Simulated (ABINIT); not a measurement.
# SrBi2O6 (P-31m) in ABINIT: reference runs

How does SrBi2O6 come out in PBE? The cell is run as given.

Everything below comes from runs of ABINIT 10.8.3 (patched build). Logs are shortened: lines on timing, memory, paths and dates and some standing lists are left out, and cuts for length are marked. The log counts tension as positive stress, the text compression.

## (1) The structure

The structure is trigonal, space group P-31m (No. 162). The conventional cell has a = 5.541 Å, b = 5.541 Å, c = 5.340 Å, α = 90.00°, β = 90.00°, γ = 120.00°. Around Bi (site symmetry 32) lie 6 O at 2.12 Å. Sr (site symmetry -3m) is surrounded by 6 O at 2.54 Å. Around O (site symmetry m) lie 2 Bi at 2.12 Å.

## (2) Single point, PBE

Input file run.abi:

```
# Pseudopotentials
pp_dirpath "./"
pseudos "Bi.GGA_PBE-JTH.xml, Sr.GGA_PBE-JTH.xml, O.GGA_PBE-JTH.xml"

# Structure
acell 3*1.0
rprim
    10.4702165661     0.0000000000     0.0000000000
    -5.2351082831     9.0674735294     0.0000000000
     0.0000000000     0.0000000000    10.0911375055
ntypat 3
znucl 83 38 8
natom 9
typat 1 1 2 3 3 3 3 3 3
xcart
     5.2351082836     3.0224911761     5.0455687528
    -0.0000000005     6.0449823532     5.0455687528
     0.0000000000     0.0000000000     0.0000000000
     3.2866009801     5.6925598817     7.3019470990
     3.8970146059     0.0000000000     7.3019470990
    -1.9485073030     3.3749136476     7.3019470990
     1.9485073030     3.3749136476     2.7891904065
    -3.2866009801     5.6925598817     2.7891904065
     6.5732019602     0.0000000000     2.7891904065

# Plane-wave basis
ecut 23.0
pawecutdg 45.0
pawxcdev 0

# k points
kptopt 1
ngkpt 6 6 5
nshiftk 1
shiftk 0.0 0.0 0.0

# Exchange and correlation
ixc 11

# Bands and occupations
nband 46
occopt 3
tsmear 0.05 eV

# SCF cycle
nstep 100
tolvrs 1.0e-9

# Output
iomode 3
prtwf 0
prteig 0
prtebands 0
enunit 1
prtden 1
prtvha 1
prtvclmb 1
prtpot 1
```

Potentials or basis: JTH PAW PBE v2.0.

Command:

```console
> abinit run.abi > log 2>&1
```

run.abo:

```text
.Version 10.8.3 of ABINIT
 Symmetries : space group P-3 1 m (#162); Bravais hP (primitive hexag.)
================================================================================
 Values of the parameters that define the memory need of the present run
     intxc =       0    ionmov =       0      iscf =      17    lmnmax =      18
     lnmax =       6     mgfft =      48  mpssoang =       3    mqgrid =    3048
     natom =       9  nloc_mem =       2    nspden =       1   nspinor =       1
    nsppol =       1      nsym =      12    n1xccc =       1    ntypat =       3
    occopt =       3   xclevel =       2
       mpw =        5071          nfft =      103680          nkpt =          27
 PAW method is used; the additional fine FFT grid is defined by:
   mgfftf=        64    nfftf =    262144
================================================================================
================================================================================

--------------------------------------------------------------------------------
------------- Echo of variables that govern the present computation ------------
--------------------------------------------------------------------------------
 -outvars: echo values of preprocessed input variables --------
            acell      1.0000000000E+00  1.0000000000E+00  1.0000000000E+00 Bohr
              amu      2.08980370E+02  8.76200000E+01  1.59994000E+01
             ecut      2.30000000E+01 Hartree
           enunit           1
              ixc          11
         kptrlatt        6    0    0      0    6    0      0    0    5
          kptrlen      5.04556875E+01
            natom           9
            nband          46
            ngfft          48      48      45
          ngfftdg          64      64      64
             nkpt          27
            nstep         100
             nsym          12
           ntypat           3
           occopt           3
        pawecutdg      4.50000000E+01 Hartree
         pawxcdev           0
        prtebands           0
           prteig           0
           prtpot           1
         prtvclmb           1
           prtvha           1
            prtwf           0
            rprim      1.0470216566E+01  0.0000000000E+00  0.0000000000E+00
                      -5.2351082831E+00  9.0674735294E+00  0.0000000000E+00
                       0.0000000000E+00  0.0000000000E+00  1.0091137506E+01
          spgroup         162
           tolvrs      1.00000000E-09
           tsmear      1.83746611E-03 Hartree
            typat      1  1  2  3  3  3  3  3  3
           useylm           1
[... 255 lines left out ...]
 -12.10045  -10.22800  -10.11472  -10.11472   -6.30059   -3.73337   -0.72895   -0.58658
  -0.58658    0.38911    0.38911    1.80474    2.14476    2.22632    2.22632    2.51331
   2.51331    2.87012    2.87012    2.90253    2.99260    2.99260    4.64223    6.62340
   9.83201   10.94874   10.94874   11.00655   12.28611   12.34632
 prteigrs : prtvol=0 or 1, do not print more k-points.

--- !EnergyTerms
iteration_state     : {dtset: 1, }
comment             : Components of total free energy in Hartree
kinetic             :  6.42648474824828E+01
hartree             :  8.45000120869041E+01
xc                  : -2.97398307074901E+01
Ewald energy        : -1.87478695718667E+02
psp_core            :  8.47228244213688E+00
local_psp           : -2.63164355923448E+02
PAW spherical_terms :  5.09163671500947E+01
internal            : -2.72229373187987E+02
'-kT*entropy'       : -2.75435615660526E-09
total_energy        : -2.72229373190741E+02
total_energy_eV     : -7.40773862139457E+03
...

--- !EnergyTermsDC
iteration_state     : {dtset: 1, }
comment             : '"Double-counting" decomposition of free energy'
band_energy         : -2.22572563966727E+01
Ewald energy        : -1.87478695718667E+02
psp_core            :  8.47228244213688E+00
xc_dc               : -7.85656730376123E+01
PAW spherical_terms :  7.59997950343454E+00
internal            : -2.72229363207381E+02
'-kT*entropy'       : -2.75435615660526E-09
total_energy_dc     : -2.72229363210135E+02
total_energy_dc_eV  : -7.40773834980843E+03
...

--- !EnergyTermsWithPAWCore
iteration_state     : {dtset: 1, }
comment             : 'Components of total free energy, including PAW core contributions'
Total energy        : -4.66929281653110E+04
Total energy DC     : -4.66929281553304E+04
Total energy (eV)   : -1.27057930326212E+06
Total energy DC (eV): -1.27057930299054E+06
...

 Cartesian components of stress tensor (hartree/bohr^3)
  sigma(1 1)= -1.97639877E-04  sigma(3 2)=  0.00000000E+00
  sigma(2 2)= -1.97639877E-04  sigma(3 1)=  0.00000000E+00
  sigma(3 3)= -1.16719846E-04  sigma(2 1)=  4.76747362E-14

-Cartesian components of stress tensor (GPa)         [Pressure=  5.0212E+00 GPa]
- sigma(1 1)= -5.81476593E+00  sigma(3 2)=  0.00000000E+00
- sigma(2 2)= -5.81476593E+00  sigma(3 1)=  0.00000000E+00
- sigma(3 3)= -3.43401643E+00  sigma(2 1)=  1.40263916E-09

== END DATASET(S) ==============================================================
================================================================================

 -outvars: echo values of variables after computation  --------
            acell      1.0000000000E+00  1.0000000000E+00  1.0000000000E+00 Bohr
           etotal     -2.7222936321E+02
            fcart     -1.4456028966E-19 -4.7846660523E-21 -4.8186763222E-20
                      -1.4456028966E-19 -4.7846661265E-21 -4.8186763222E-20
                      -1.4456028966E-19 -4.7846663344E-21 -4.8186763222E-20
                       1.3135446328E-03  2.2751260419E-03  1.6080635082E-03
                      -2.6270892655E-03 -1.4485907288E-14  1.6080635082E-03
                       1.3135446328E-03 -2.2751260419E-03  1.6080635082E-03
                      -1.3135446328E-03 -2.2751260419E-03 -1.6080635082E-03
                      -1.3135446328E-03  2.2751260419E-03 -1.6080635082E-03
                       2.6270892655E-03  1.4486280344E-14 -1.6080635082E-03
            rprim      1.0470216566E+01  0.0000000000E+00  0.0000000000E+00
                      -5.2351082831E+00  9.0674735294E+00  0.0000000000E+00
                       0.0000000000E+00  0.0000000000E+00  1.0091137506E+01
           strten     -1.9763987689E-04 -1.9763987695E-04 -1.1671984591E-04
                       0.0000000000E+00  0.0000000000E+00  4.7674736165E-14
           xangst      2.7702999981E+00  1.5994334497E+00  2.6699999982E+00
                      -1.7639265999E-11  3.1988668993E+00  2.6699999982E+00
                       0.0000000000E+00  0.0000000000E+00  0.0000000000E+00
                       1.7391943388E+00  3.0123729591E+00  3.8640239974E+00
                       2.0622113186E+00  4.6431683097E-28  3.8640239974E+00
                      -1.0311056593E+00  1.7859273899E+00  3.8640239974E+00
                       1.0311056593E+00  1.7859273899E+00  1.4759759990E+00
                      -1.7391943388E+00  3.0123729591E+00  1.4759759990E+00
                       3.4783886776E+00 -3.2300301285E-28  1.4759759990E+00
             xred      6.6666666667E-01  3.3333333333E-01  5.0000000000E-01
                       3.3333333333E-01  6.6666666667E-01  5.0000000000E-01
                       0.0000000000E+00  0.0000000000E+00  0.0000000000E+00
                       6.2780000000E-01  6.2780000000E-01  7.2360000000E-01
                       3.7220000000E-01  9.6766937707E-29  7.2360000000E-01
                       0.0000000000E+00  3.7220000000E-01  7.2360000000E-01
                       3.7220000000E-01  3.7220000000E-01  2.7640000000E-01
                       0.0000000000E+00  6.2780000000E-01  2.7640000000E-01
                       6.2780000000E-01 -6.7316130579E-29  2.7640000000E-01
 Calculation completed.
```

Run time: 6.3 min. Hardware: 1 thread of Intel Xeon 6975P-C (Granite Rapids), shared host; peak memory 0.36 GiB.

Results:

* Free energy: -7407.7383 eV
* Pressure: 5.0 GPa
* Largest force: 0.158 eV/Å
* Band gap on the k mesh: 1.42 eV, indirect (least direct gap 1.65 eV)
* Valence electrons inside the program's atomic spheres: Bi 12.21; Sr 7.28; O 4.52

Forces on the atoms (eV/Å):
```
Bi   0.000  0.000  0.000
Bi   0.000  0.000  0.000
Sr   0.000  0.000  0.000
O    0.068  0.117  0.083
O   -0.135  0.000  0.083
O    0.068 -0.117  0.083
O   -0.068 -0.117 -0.083
O   -0.068  0.117 -0.083
O    0.135  0.000 -0.083
```

Stress tensor (GPa, compression positive):
```
5.81 0.00 0.00
0.00 5.81 0.00
0.00 0.00 3.43
```

Levels at points of the mesh, in eV from the valence-band top:
```
           k point  band 35  band 36  band 37  band 38  band 39  band 40  band 41  band 42
(0.00, 0.00, 0.00)    -0.35    -0.32    -0.23    -0.23     1.42     3.40     6.61     7.72
(0.50, 0.00, 0.00)    -0.40    -0.36    -0.16    -0.14     2.88     3.05     6.75     7.38
```

Caveat: spin-orbit coupling is left out, which as a rule narrows the gap of such compounds by several tenths of an eV; an odd mesh through Γ misses points on the zone boundary, where band edges often lie.
